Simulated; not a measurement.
A run of the program is set up as follows.

Contents of input.yaml:

```yaml
crystal:
  lattice:
    - [4.02, 0.0, 0.0]
    - [0.0, 4.02, 0.0]
    - [0.0, 0.0, 4.02]
  atoms:
    - { symbol: Ba, position: [0.0, 0.0, 0.0] }
    - { symbol: Fe, position: [0.5, 0.5, 0.5], spin: 3.0 }
    - { symbol: O, position: [0.5, 0.0, 0.5] }
    - { symbol: O, position: [0.0, 0.5, 0.5] }
    - { symbol: O, position: [0.5, 0.5, 0.0] }
hamiltonian:
  xc: revpbe
  pseudopotentials: { kind: paw }
magnetization:
  spin_polarized: true
kpoints:
  mp_grid: { grid: [7, 7, 7] }
  band_path:
    path:
      - [[0.0, 0.0, 0.0], [0.0, 0.5, 0.0], [0.5, 0.5, 0.0], [0.0, 0.0, 0.0], [0.5, 0.5, 0.5], [0.0, 0.5, 0.0]]
      - [[0.5, 0.5, 0.0], [0.5, 0.5, 0.5]]
    npoints: 14
scf:
  occupations: { method: fermi_dirac, width: 0.05 }
  n_extra_bands: 12
output:
  forces: true
  stress: true
  eigenvalues: true
  fatbands: true
```

Potentials or basis: built-in PAW.

Launch:

```bash
$ dft run input.yaml --threads 2 --pin off --max-ram 5632MiB --backend cpu --events-out ev --progress --plain --runs-dir out
```

(1) Estimate the net moment.

(2) Predict the site moments.

(3) Predict the band gap on the k mesh.

(4) What does it give for the absolute moment?

## Answers

(1) 3.87 μB per cell.

(2) Ba +0.01; Fe +3.03; O +0.17 μB.

(3) none (metal or under the smearing width).

(4) 3.95 μB per cell.

Caveat: spin-orbit coupling is left out, which moves the levels of the heavy elements; a cell with one magnetic atom can't hold antiferromagnetic order, which such compounds often take; semilocal functionals often make such compounds metallic where correlation or magnetic order opens a gap, which also shifts bond lengths.

Run time: the revPBE band structure behind this (5 atoms in its input) took 4 s (wall time) on 2 threads of AMD EPYC 9R45 (Zen 5), with a peak memory of 0.5 GiB. The host was shared, so the time is rough. The program was a development build.
